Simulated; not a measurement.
# NaFeO2: the effect of functional

NaFeO2:

```
Fe Na O
1.0
     1.47820    0.85344    5.22810
    -1.47820    0.85344    5.22810
     0.00000   -1.70688    5.22810
Fe Na O
1 1 2
Cartesian
  0.0000 0.0000 7.8422
  0.0000 0.0000 0.0000
  0.0000 0.0000 3.6836
  0.0000 0.0000 12.0007
```

The cell is a database's computed one.

The cell isn't the ideal one: volume scaled by 0.94.

Alike in all runs:

```yaml
Program: an electronic-structure code
Task: single point
Potentials_or_basis: built-in PAW
Cutoff: "420 eV (not typed: the program's choice for these potentials)"
k_mesh: 10 × 10 × 10
Occupations: fermi-dirac, width 0.05 eV
Spin: collinear spin, ferromagnetic start
Starting_moments: "[3.0, 0.0, 0.0, 0.0] μB"
```

```tsv
functional	pressure (GPa)	largest force (eV/Å)
LDA	-20.2	1.74
PBE	-6.6	1.24
PBEsol	?	?
```

**Question.** What does the run with functional PBEsol give?

**Answer.** Pressure -13.5 GPa; largest force 1.55 eV/Å.

Caveats: a cell with one magnetic atom can't hold antiferromagnetic order, which such compounds often take; forces of over 1 eV/Å show positions far from the minimum, so gaps and moduli don't describe the material at rest; the PAW data sets come from PBE, with cores solved anew for the run's functional, which leaves a small shift of forces and pressure (some runs).

Wall time of the runs with 4 atoms in the input: LDA single point, 12 s; PBE single point, 55 s; PBEsol single point, 57 s. They ran on 2 threads of Arm Neoverse V1. Launch command: `dft run input.yaml --threads 2 --pin off --max-ram 5632MiB --backend cpu --events-out ev --progress --plain --runs-dir out`. Each time covers all that its run computed. The hosts were shared, and the program was a development build.
